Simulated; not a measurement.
The following input was run with an electronic-structure code.

```yaml
crystal:
  lattice:
    - [1.9500169151, 1.1527781291, 6.0476927679]
    - [-2.0615461247, 1.1742033431, 6.0805242109]
    - [-0.0372098252, -2.363118773, 6.0710164739]
  atoms:
    - { symbol: Cd, position: [0.0034031644, -0.0027315888, 0.0022910253] }
    - { symbol: Cl, position: [0.7442710463, 0.7453038855, 0.7567166618] }
    - { symbol: Cl, position: [0.2523257893, 0.2574277033, 0.240992313] }
basis:
  ecutwfc: 420
kpoints:
  mp_grid: { grid: [9, 9, 9] }
hamiltonian:
  xc: pbe
scf:
  occupations: { method: gaussian, width: 0.02 }
output:
  forces: true
  stress: true
  eigenvalues: true
  populations: true
```

Run as
```bash
dft run input.yaml --threads 1 --pin off --max-ram 1331MiB --backend cpu --events-out ev --progress --plain --runs-dir out
```

Computed with DFT PBE, scalar-relativistic, plane waves, PAW.

Part of what the program printed, abridged (final results; tables in files aren't shown):

```
SCF 1 converged in 7 iterations: F = -10416.629778 eV  dr2 = 5.55e-10
SCF converged after 7 iterations
Free energy (F): -10416.629778 eV
Harris-Foulkes:  -10416.629778 eV  (|F-HF|=2.76e-10)
Internal energy: -10416.629778 eV  (E = F + TS)
E sigma→0 (E₀):  -10416.629778 eV
Fermi energy:    3.811461 eV
--- Per-component energies (eV) ---
  E_band       = -616.535111
  E_kinetic    = 822.756738
  E_local      = -5187.379039  (includes V_loc(G=0)·N_el)
  E_nonlocal   = 92.324597
  E_hartree    = 2327.376389
  E_xc         = -388.262155
  E_vxc        = -461.937613  (∫ρ·V_xc dr)
  E_paw        = -5403.706959  (= ΣΔE_a)
  E_vpaw       = -537.053326  (= ΣTr[D̂ρ^β])
  E_aug_tail   = 0.000196  (compensation charges beyond the density's cutoff)
  E_ewald      = -2679.739545
  E_smearing   =  0.000000  (= −TS)
--- Forces (eV/Å), atoms counted from 1 ---
  atom   1  Cd    -0.03497034    -0.00866943    -0.12431223
  atom   2  Cl     0.01296497     0.01384936    -0.61010120
  atom   3  Cl     0.02200170    -0.00518029     0.73440357
--- Stress (GPa, compression-positive) ---
       -3.775771       0.011221       0.034857
        0.011221      -3.761780       0.018350
        0.034857       0.018350      -2.968864
  P = ⅓ Tr σ = -3.5021 GPa (-35.021 kbar)
--- Band table (eV; the first three rows and the last of 365) ---
  k-point 0: bands = ["-97.9287", "-59.0182", "-59.0079", "-58.9991", "-10.8742", "-10.3520", "-4.0898", "-4.0716", "-3.9615", "-3.8268", "-3.8251", "-0.2394", "1.8135", "1.8718", "2.0903", "2.1490", "2.2493", "5.2735", "8.4840", "10.9553", "11.2501"]
  k-point 1: bands = ["-97.9287", "-59.0182", "-59.0079", "-58.9991", "-10.8389", "-10.3537", "-4.0759", "-4.0469", "-3.9428", "-3.8309", "-3.8256", "-0.2120", "1.5701", "1.7530", "1.8873", "2.1325", "2.2500", "5.6079", "8.8184", "10.4647", "11.3585"]
  k-point 2: bands = ["-97.9287", "-59.0183", "-59.0080", "-58.9991", "-10.7465", "-10.3588", "-4.0483", "-3.9964", "-3.8863", "-3.8405", "-3.8151", "-0.1680", "1.0633", "1.4413", "1.5783", "2.1071", "2.1686", "6.2280", "9.4865", "10.0069", "11.6374"]
  k-point 364: bands = ["-97.9287", "-59.0183", "-59.0080", "-58.9995", "-10.5317", "-10.3762", "-3.9986", "-3.9612", "-3.8341", "-3.7523", "-3.7357", "-0.4120", "0.3658", "1.1733", "1.2653", "1.8442", "2.0221", "6.6504", "9.5044", "11.3168", "11.7071"]
--- Löwdin populations: 3 sites ---
  site symbol q [e]
     0     Cd     18.6756
     1     Cl      7.5732
     2     Cl      7.5786
  spilling = 0.005077 (of n_electrons = 34.000000)
```

Self-consistency was reached.

 The cell holds layers, and where no dispersion correction was added their binding is poorly described.

Time and hardware: the PBE single point behind this (3 atoms in its input) took 25 s (wall time) on one thread (processor not recorded). The program was a development build.
